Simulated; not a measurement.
InAgO2 (started from an entry of an open crystallographic database), relaxed with r2SCAN. Space group R-3m (No. 166), trigonal; a = 3.284 Å, c = 18.951 Å in the conventional setting, 14.75 Å³ an atom. In is surrounded by 6 O at 2.18 Å; Ag is surrounded by 2 O at 2.08 Å; O is surrounded by 1 Ag at 2.08 Å and 3 In at 2.18 Å.

4 runs of a plane-wave code on this cell differ in the functional (and in the settings that go with it). Levels are in eV from each run's valence top; v1 is the last filled band, c1 the first empty one.

Run A, mean stress +4.7 GPa (compression positive):
```
point     v4     v3     v2     v1    c1    c2
    Γ  -2.09  -2.09  -0.72  -0.72  0.33  4.56
    T  -1.42  -1.42  -1.16  -1.16  1.90  3.31
   H₂  -2.48  -1.65  -1.47  -0.05  5.24  6.03
```

Run B, mean stress -5.6 GPa (compression positive):
```
point     v4     v3     v2     v1    c1    c2
    Γ  -2.12  -2.12  -0.71  -0.71  0.26  4.37
    T  -1.42  -1.42  -1.16  -1.16  1.77  3.25
   H₂  -2.44  -1.64  -1.48  -0.05  5.13  5.92
```

Run C, mean stress +0.2 GPa (compression positive):
```
point     v4     v3     v2     v1    c1    c2
    Γ  -2.24  -2.24  -0.90  -0.90  1.62  5.99
    T  -1.56  -1.56  -1.40  -1.40  3.28  4.69
   H₂  -2.98  -1.98  -1.65  -0.04  6.56  7.37
```

Run D, mean stress 0.0 GPa (compression positive):
```
point     v4     v3     v2     v1    c1    c2
    Γ  -2.17  -2.17  -0.78  -0.78  0.73  5.05
    T  -1.50  -1.50  -1.22  -1.22  2.35  3.63
   H₂  -2.60  -1.70  -1.52  -0.04  5.66  6.47
```

**Question.** Match the runs to LDA, PBE, r2SCAN, HSE06.

**Answer.** A is PBE, B is LDA, C is HSE06, D is r2SCAN. In order of the gap: LDA 0.26, PBE 0.33, r2SCAN 0.73, HSE06 1.62 eV.

(Simulation; spin polarisation is off.)

Spin-orbit coupling is left out, which matters wherever the heavy atoms make up the band edges.

The stress of a hybrid is loosely converged in these runs.

Wall time of the runs with 4 atoms in the input: PBE band structure, 20 s; LDA single point, 25 s; r2SCAN single point, 39 s; PBE relaxation, 45 s; r2SCAN relaxation, 85 s; HSE06 single point, 12 min. They ran on 2 threads (processor not recorded). Launch command: `dft run input.yaml --threads 2 --pin off --max-ram 2211MiB --backend cpu --events-out ev --progress --plain --runs-dir out`. This isn't a like-for-like benchmark. The program was a development build.
